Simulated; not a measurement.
TiAu:

```
Au Ti
1.0
     3.32226    0.00000    0.00000
     0.00000    3.32226    0.00000
     0.00000    0.00000    6.10292
Au Ti
2 2
Direct
  0.50000 0.00000 0.63966
  0.00000 0.50000 0.36034
  0.50000 0.00000 0.13550
  0.00000 0.50000 0.86450
```

Measurements of this composition are mostly on another form, of space group No. 51.

* Program: an electronic-structure code
* Task: relaxation of cell and atoms
* Functional: PBEsol
* Dispersion: D3(BJ)
* Potentials or basis: built-in PAW
* Cutoff: 420 eV (not typed: the program's choice for these potentials)
* k mesh: 8 × 8 × 5
* Occupations: fermi-dirac, width 0.05 eV
* Spin: no spin polarisation

At the start: volume 16.84 Å³/atom.

Problem. How do energy, volume and symmetry change on relaxing?

Solution. It ends after 5 steps and the volume is 15.81 Å³/atom (-6.1 %); space group P4/nmm (No. 129, to 0.05 Å).

Step by step:
```tsv
step	energy change (eV)	largest force (eV/Å)	volume (Å³)
1	0.0000	0.0182	67.36
2	-0.1329	0.0533	63.78
3	-0.1356	0.0062	63.18
4	-0.1357	0.0013	63.25
5	-0.1347	0.0012	63.25
```

Final structure:
```
Au Ti
1.0
     3.26453    0.00000    0.00000
     0.00000    3.26453    0.00000
     0.00000    0.00000    5.93527
Au Ti
2 2
Direct
  0.50000 0.00000 0.63850
  0.00000 0.50000 0.36150
  0.50000 0.00000 0.13438
  0.00000 0.50000 0.86562
```

Caveat: the plane-wave basis is chosen anew once the cell has moved, so the energies of steps on either side of that aren't comparable; pairwise dispersion overbinds metals, which lowers pressure and volume; the PAW data sets come from PBE, with cores solved anew for the run's functional, which leaves a small shift of forces and pressure.

The PBEsol+D3(BJ) cell relaxation behind this (4 atoms in its input) took 13 s of wall time on 2 threads of Intel Xeon 6975P-C (Granite Rapids), with a peak memory of 0.47 GiB. Launch command: `dft run input.yaml --threads 2 --pin off --max-ram 5632MiB --backend cpu --events-out ev --progress --plain --runs-dir out`. The host was shared, so the time is rough. The program was a development build.
